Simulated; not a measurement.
# GaAs: the effect of functional

GaAs:

```
As Ga
1.0
    -2.51066    2.66634    1.50437
     2.51066   -2.66634    1.50437
     2.51066    2.66634   -1.50437
As Ga
1 1
Direct
  0.95242 0.95242 0.00000
  0.60206 0.10206 0.50000
```

Measurements of this composition are mostly on another form, of space group No. 216.

The cell isn't the ideal one: volume scaled by 1.04.

Alike in all runs:

| Quantity | Value |
| --- | --- |
| Program | unnamed code |
| Task | single point |
| Potentials or basis | all-electron LAPW, scalar-relativistic |
| Cutoff | 245 eV (chosen from the basis error) |
| Basis error allowed | 0.001 eV/atom |
| k mesh | 10 × 10 × 10 |
| Occupations | fermi-dirac, width 0.05 eV |
| Spin | no spin polarisation |

Problem. One run gave: pressure -4.8 GPa; largest force 0.06 eV/Å. Which functional did it use?
A. r2SCAN
B. LDA
C. PBEsol

Solution. A.

```tsv
functional	pressure (GPa)	largest force (eV/Å)
LDA	-7.5	0.03
PBEsol	-5.9	0.03
r2SCAN	-4.8	0.06
```

Wall-clock times with 2 atoms in the input: PBEsol single point, 1.8 min; LDA single point, 1.9 min; r2SCAN single point, 2.1 min. They ran on one thread of Arm Neoverse N1. Each time covers all that its run computed. The hosts were shared, and the program was a development build.
